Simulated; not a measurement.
## Candidates for a gate dielectric

Plane-wave DFT, PBEsol, scalar-relativistic PAW potentials, cutoff 420 eV, no spin-orbit coupling; no spin polarisation. Relaxed crystals; ε∞, Born charges and zone-centre modes by linear response, the static permittivity ε0 as ε∞ plus the sum over polar modes (harmonic, 0 K, means of the diagonal; stability checked at Γ only), gaps on the k mesh. A strong mode gives over 5 % of ε0 − ε∞.

| crystal | k mesh | gap (eV) | ε∞ | largest Born charge (e) | lowest strong polar mode (cm⁻¹) | ε0 |
| --- | --- | --- | --- | --- | --- | --- |
| Ta₂O₅ (C2/c) | 6×6×4 | 3.18 | 5.66 | 7.21 | 194 | 32.5 |
| HfO₂ (P2_1/c) | 6×6×6 | 3.97 | 4.95 | 5.15 | 227 | 18.2 |
| MgO (Fm-3m) | 10×10×10 | 4.62 | 3.25 | 1.98 | 388 | 10.4 |
| BaF₂ (Fm-3m) | 6×6×6 | 6.86 | 2.42 | 2.62 | 180 | 8.5 |

The lattice part ε0 − ε∞ is a sum over polar modes of terms that go as (mode charge)²/(Mω² V), with M the moving mass and V the cell volume. Mω² is the mode's spring constant, so weak springs, large Born charges and dense packing raise it. It is largest in Ta₂O₅ (C2/c) (26.8), although BaF₂ (Fm-3m) has the lowest strong polar mode: frequency alone doesn't decide, since heavy atoms lower it without weakening the springs, and small charges or a roomy cell weaken the response.

Question: How thick may each film be at an equivalent oxide thickness of 1 nm, and which holds back direct tunnelling best?

Answer: A film of permittivity κ = ε0 and thickness t has the capacitance of SiO₂ (κ = 3.9) of thickness t × 3.9/κ, so t = κ/3.9 nm: Ta₂O₅ (C2/c) 8.3 nm, HfO₂ (P2_1/c) 4.7 nm, MgO (Fm-3m) 2.7 nm, BaF₂ (Fm-3m) 2.2 nm. The tunnelling current falls as exp(−2t√(2m*Φ)/ħ), so at fixed capacitance the exponent goes as κ√(m*Φ). Band offsets and tunnelling masses weren't computed; with a barrier in proportion to the gap and equal masses the measure is κ√E_g: Ta₂O₅ (C2/c) 58, HfO₂ (P2_1/c) 36, MgO (Fm-3m) 22, BaF₂ (Fm-3m) 22. By it Ta₂O₅ (C2/c) leads, with the highest κ too. In this set gap and permittivity pull against each other, as they tend to among insulators. A real choice also needs offsets of over 1 eV to both bands of the channel, stability against it, and few traps; Kohn–Sham gaps are too small and ε∞ somewhat too large, and films are often amorphous or of another phase. Values over 25 (Ta₂O₅ (C2/c)) rest on soft modes, whose harmonic frequency hangs on volume and functional, and can be off by tens of per cent or more; films over some 5 nm leak through traps and over the barrier rather than by direct tunnelling, and let the drain field fringe into a short channel.

Cost: about 150 core-minutes for the runs cited, on Intel Xeon Processor @ 2.50GHz (Skylake/Cascade Lake), Arm Neoverse V1 (shared hosts).